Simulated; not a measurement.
CaSi2:

```
Ca Si
1.0
     3.85000    0.00000    0.00000
    -1.92500    3.33420    0.00000
     0.00000    0.00000    5.20000
Ca Si
1 2
Direct
  0.00000 0.00000 0.00000
  0.66667 0.33333 0.60000
  0.33333 0.66667 0.40000
```

Measurements of this composition are mostly on another form, of space group No. 166.

| Property | Result |
| --- | --- |
| Program | unnamed code |
| Task | relaxation of cell and atoms |
| Functional | RPBE |
| Potentials or basis | built-in PAW |
| Cutoff | 420 eV (not typed: the program's choice for these potentials) |
| k mesh | 8 × 8 × 5 |
| Occupations | fermi-dirac, width 0.05 eV |
| Spin | no spin polarisation |

At the start: volume 22.25 Å³/atom.

Question: How do energy, volume and symmetry change on relaxing?

Answer: It ends after 7 steps and the volume is 22.21 Å³/atom (-0.2 %); space group P-3m1 (No. 164, to 0.05 Å).

The path:
```csv
step,energy change (eV),largest force (eV/Å),volume (Å³)
1,0.0000,0.8785,66.75
2,-0.0686,0.1297,69.08
3,-0.0944,0.0159,67.46
4,-0.0961,0.0231,66.79
5,-0.0962,0.0062,66.59
6,-0.0962,0.0003,66.64
7,-0.0963,0.0003,66.64
```

Final structure:
```
CELL_PARAMETERS angstrom
3.91935 0.00000 0.00000
-1.95967 3.39426 0.00000
0.00000 0.00000 5.00952
ATOMIC_POSITIONS crystal
Ca 0.00000 0.00000 0.00000
Si 0.66667 0.33333 0.58502
Si 0.33333 0.66667 0.41498
```

Caveat: the plane-wave basis is chosen anew once the cell has moved, so the energies of steps on either side of that aren't comparable; the PAW data sets come from PBE, with cores solved anew for the run's functional, which leaves a small shift of forces and pressure.

Cost: the RPBE cell relaxation behind this (3 atoms in its input) took 6.1 s of wall time on 2 threads of Intel Xeon Platinum 8488C (Sapphire Rapids), with a peak memory of 0.41 GiB. Launch command: `dft run input.yaml --threads 2 --pin off --max-ram 5632MiB --backend cpu --events-out ev --progress --plain --runs-dir out`. The host was shared with other jobs. The program was a development build.
